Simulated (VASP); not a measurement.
**SrN2: equation of state with PBE**

The system is SrN2.

```
CELL_PARAMETERS angstrom
-1.90552 1.90552 3.14503
1.90552 -1.90552 3.14503
1.90552 1.90552 -3.14503
ATOMIC_POSITIONS crystal
Sr 0.00000 0.00000 0.00000
N 0.40071 0.40071 0.00000
N 0.59929 0.59929 0.00000
```

The cell comes from a database or a generator and needn't be the stable form of this composition.

```json
{
 "Program": "VASP 6.6.1",
 "Task": "equation of state",
 "Functional": "PBE",
 "Potentials or basis": "VASP PAW PBE potentials, release 64 (Sr_sv, N)",
 "Cutoff": "520 eV",
 "k mesh": "10 × 10 × 10",
 "Occupations": "fermi-dirac, width 0.05 eV",
 "Spin": "no spin polarisation"
}
```

The equilibrium volume is 15.51 Å³/atom, the bulk modulus at fixed shape and positions is 100 GPa and the pressure derivative of the bulk modulus is 4.4.

Energy against volume, from the lowest point:
| volume (Å³/atom) | energy (meV/atom) |
| --- | --- |
| 14.313 | 33.51 |
| 14.617 | 17.96 |
| 14.922 | 7.52 |
| 15.226 | 1.70 |
| 15.531 | 0.00 |
| 15.835 | 2.04 |
| 16.140 | 7.43 |

All runs of the series together: 4.8 min on 1 thread of Intel(R) Xeon(R) 6975P-C (Granite Rapids), on a shared host.

Caveat: the standard files for N, O and F lose accuracy on very short bonds; the cell was scaled at fixed shape and fractional positions, which overstates the stiffness of a crystal with free parameters, most of all of layers and chains.
